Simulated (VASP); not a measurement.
Crystal: BPO4.

```
P O B
1.0
    -2.16600    2.16600    3.32000
     2.16600   -2.16600    3.32000
     2.16600    2.16600   -3.32000
P O B
1 4 1
Direct
  0.00000 0.00000 0.00000
  0.00700 0.60900 0.87800
  0.87100 0.99300 0.60200
  0.73100 0.12900 0.12200
  0.39100 0.26900 0.39800
  0.75000 0.25000 0.50000
```

Base run:

| Quantity | Value |
| --- | --- |
| Program | VASP 6.6.1 |
| Functional | RPBE |
| Potentials or basis | VASP PAW PBE potentials, release 64 (P, O, B) |
| Cutoff | 520 eV |
| k mesh | 9 × 9 × 9 |
| Occupations | fermi-dirac, width 0.05 eV |
| Spin | no spin polarisation |

Its results: band gap on the k mesh 7.70 eV, indirect (least direct gap 7.89 eV); pressure 11.4 GPa; largest force 1.526 eV/Å.

Question: The run is repeated on the same cell with these changes: functional from RPBE to PBE; occupations from fermi-dirac, width 0.05 eV to gaussian, width 0.011 eV. What comes out?

Answer: Band gap on the k mesh 7.48 eV, indirect (least direct gap 7.68 eV); pressure 7.7 GPa; largest force 1.424 eV/Å.

Caveats: the PAW data sets were made with another functional, which shifts forces and pressure a little (some runs); an odd mesh through Γ misses points on the zone boundary, where band edges often lie (some runs); forces of over 1 eV/Å show positions far from the minimum, so gaps and moduli don't describe the material at rest (some runs).

Wall-clock times with 6 atoms in the input: PBE single point, 1.7 min; RPBE band structure, 3.3 min. They ran on one MPI rank of Intel Xeon 6975P-C (Granite Rapids). Launch command: `mpirun -np 1 vasp_std > vasp.out`. This isn't a like-for-like benchmark. The hosts were shared with other jobs.
